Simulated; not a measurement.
Task: a band structure of Al₂O₃, space group Cmc2_1, with the program through its Python package. Give the script and its output. Use: PBEsol, PAW, cutoff 463 eV, 4×4×4 k-points, cold smearing of 0.1 eV.

`al2o3.vasp`
```text
Al2O3
1.0
   4.83555843   -2.75216853    0.00000000
   4.83555843    2.75216853    0.00000000
   0.00000000    0.00000000    4.92453293
Al O
4 6
Direct
   0.99232898    0.67136322    0.93177223
   0.32863678    0.00767102    0.93177223
   0.67136322    0.99232898    0.43177223
   0.00767102    0.32863678    0.43177223
   0.78089821    0.21910179    0.48915120
   0.89893713    0.65883601    0.58752217
   0.34116399    0.10106287    0.58752217
   0.65883601    0.89893713    0.08752217
   0.10106287    0.34116399    0.08752217
   0.21910179    0.78089821    0.98915120
```

`al2o3_bands.py`
```python
# -*- coding: utf-8 -*-
"""Band structure of Al2O3."""

from dataclasses import dataclass

import dft as az
from ase.io import read
import numpy as np


@dataclass(frozen=True)
class RunConfig:
    occupations: str = "Marzari-Vanderbilt"
    n_empty: int = 10


cfg = RunConfig()

atoms = read("al2o3.vasp", format="vasp")
cell = az.Crystal.from_ase(atoms)

# high-symmetry points in fractions of the reciprocal vectors
path = [
    ("G", (0.0, 0.0, 0.0)),
    ("S", (0.0, 0.5, 0.0)),
    ("R", (0.0, 0.5, 0.5)),
    ("Z", (0.0, 0.0, 0.5)),
    ("T", (0.5, 0.5, 0.5)),
]
setup = (
    cell.calculation()
    .basis(34 * az.Ry)
    .occupations(cfg.occupations)
    .functional(az.Functional.PBESOL)
    .kpoints(4)
    .band_structure([point for _, point in path], intervals=6)
    .scf(extra_bands=cfg.n_empty)
    .forces()
    .band_table()
)
res = setup.run(threads=1, pin="off")
report = res.report

print("%-22s %14.5f eV" % ("F = E - TS", report["free_energy_ev"]))
print("%-22s %14.5f eV" % ("E", report["internal_energy_ev"]))
print("%-22s %14.5f eV" % ("Harris-Foulkes", report["harris_foulkes_ev"]))
print("%-22s %14.5f eV" % ("Fermi level", report["fermi_energy_ev"]))

# forces in eV per angstrom
forces = np.array(report["forces_ev_ang"])
norms = np.linalg.norm(forces, axis=1)
print("largest force {:.4f} eV/A on atom {}".format(norms.max(), norms.argmax()))
print(np.array2string(forces, precision=4, suppress_small=True))

# band edges over the mesh points; the true edges can lie between them
levels = np.array(report["eigenvalues_ev"])
filled = round(report["n_electrons"] / 2)
top, bottom = levels[:, filled - 1], levels[:, filled]
print("top of band", filled, "at k =", report["kpoints_frac"][top.argmax()], f"{top.max():.4f} eV")
print("bottom of band", filled + 1, "at k =", report["kpoints_frac"][bottom.argmin()], f"{bottom.min():.4f} eV")
print(f"gap by band count {bottom.min() - top.max():.3f} eV, least direct gap {(bottom - top).min():.3f} eV")

bands = res.band_structure()
fermi = bands.fermi_energy_ev
print(f"zero of the bands: {fermi:.3f} eV, the Fermi level found on the SCF mesh")
for spin, channel in enumerate(bands.channels):
    print("channel", spin, "- computed levels within 8 eV of the Fermi level")
    for i, (label, _) in enumerate(path):
        levels = channel.eigenvalues_ev[i * 6] - fermi
        print(f"  {label:3s}", " ".join(f"{e:7.3f}" for e in levels if abs(e) < 8))
```

`python al2o3_bands.py` gives:
```text
F = E - TS                -5477.53278 eV
E                         -5477.53278 eV
Harris-Foulkes            -5477.53278 eV
Fermi level                   4.79627 eV
largest force 0.0902 eV/A on atom 4
[[ 0.0809 -0.0081 -0.0164]
 [-0.0809 -0.0081 -0.0164]
 [ 0.0809  0.0081 -0.0164]
 [-0.0809  0.0081 -0.0164]
 [ 0.      0.0599  0.0674]
 [-0.0164  0.0061 -0.0173]
 [ 0.0164  0.0061 -0.0173]
 [-0.0164 -0.0061 -0.0173]
 [ 0.0164 -0.0061 -0.0173]
 [ 0.     -0.0599  0.0674]]
top of band 24 at k = [0.0, 0.0, 0.0] 2.6058 eV
bottom of band 25 at k = [0.0, 0.0, 0.0] 6.8455 eV
gap by band count 4.240 eV, least direct gap 4.240 eV
zero of the bands: 4.796 eV, the Fermi level found on the SCF mesh
channel 0 - computed levels within 8 eV of the Fermi level
  G    -6.775  -6.418  -6.246  -5.325  -5.296  -5.123  -4.715  -3.908  -3.864  -3.725  -3.623  -3.056  -2.670  -2.230  -2.190   2.049   6.322   6.517   6.828   7.025   7.226   7.719   7.774
  S    -7.843  -7.797  -7.236  -7.108  -6.616  -6.327  -5.630  -5.429  -4.964  -4.744  -4.373  -4.257  -4.014  -3.869  -2.863  -2.629  -2.426  -2.404   4.246   4.694   6.488   6.797   7.094   7.206   7.682   7.810
  R    -7.756  -7.756  -7.324  -7.324  -5.929  -5.929  -5.639  -5.639  -5.034  -5.034  -4.384  -4.384  -4.148  -4.148  -2.666  -2.666  -2.310  -2.310   5.376   5.376   5.979   5.979   6.182   6.182   7.846   7.846
  Z    -6.685  -6.685  -6.070  -6.070  -5.736  -5.736  -5.023  -5.023  -3.972  -3.972  -3.820  -3.820  -2.637  -2.637  -2.335  -2.335   4.475   4.475   5.862   5.862   6.784   6.784   7.545   7.545
  T    -6.952  -6.952  -5.796  -5.796  -5.467  -5.467  -5.186  -5.186  -4.562  -4.562  -3.552  -3.552  -2.931  -2.931  -2.422  -2.422   5.414   5.414   5.821   5.821   6.276   6.276   7.571   7.571
```

What to keep in mind:
- Absolute energies stand on the zero of these potentials, so only differences at equal settings mean something. A total without «per atom» is that of the cell as typed.
- Semilocal gaps usually lie well under measured ones.
- Only differences from the Fermi energy are physical; the zero of the scale is a convention.
- In a crystal with a gap the Fermi level's place inside it depends on smearing and mesh.
- The structure comes from a database of computed cells and needn't be a stable or known phase.
- Levels are Kohn-Sham eigenvalues on this mesh.
- Finished in 20 s on 1 thread of Intel(R) Xeon(R) Processor @ 2.30GHz, on a shared host, peak memory 0.6 GiB.
